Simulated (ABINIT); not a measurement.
The system is CsBr.

```
CELL_PARAMETERS angstrom
4.32562 0.00000 0.00000
0.00000 4.32562 0.00000
0.00000 0.00000 4.32562
ATOMIC_POSITIONS crystal
Cs 0.00000 0.00000 0.00000
Br 0.50000 0.50000 0.50000
```

The cell comes from a database or a generator and needn't be the stable form of this composition.

Base run:

```yaml
Program: ABINIT 10.8.3 (patched build)
Functional: PBE
Potentials_or_basis: SPMS NC PBE v1.0
Cutoff: 381 eV
k_mesh: 4 × 4 × 4
Occupations: fermi-dirac, width 0.05 eV
Spin: no spin polarisation
```

Its results: band gap on the k mesh 4.42 eV, indirect (least direct gap 4.42 eV).

The run is repeated on the same cell with these changes: potentials or basis from SPMS NC PBE v1.0 to PseudoDojo NC FR PBE v0.4 standard; cutoff from 381 eV to 517 eV; spin from no spin polarisation to spin-orbit coupling, no magnetisation. What comes out?

Band gap on the k mesh 4.25 eV, direct.

Spin-orbit coupling splits the band edges, which narrows the gap.

Caveats: spin-orbit coupling is left out, which moves the levels of the heavy elements (some runs).

Wall time of the runs with 2 atoms in the input: PBE single point, 10 s on one thread of AMD EPYC 7571; PBE single point with spin-orbit coupling, 50 s on one thread of Arm Neoverse V2. The times give a sense of scale, and aren't a controlled comparison. The hosts were shared with other jobs, which can slow a run.
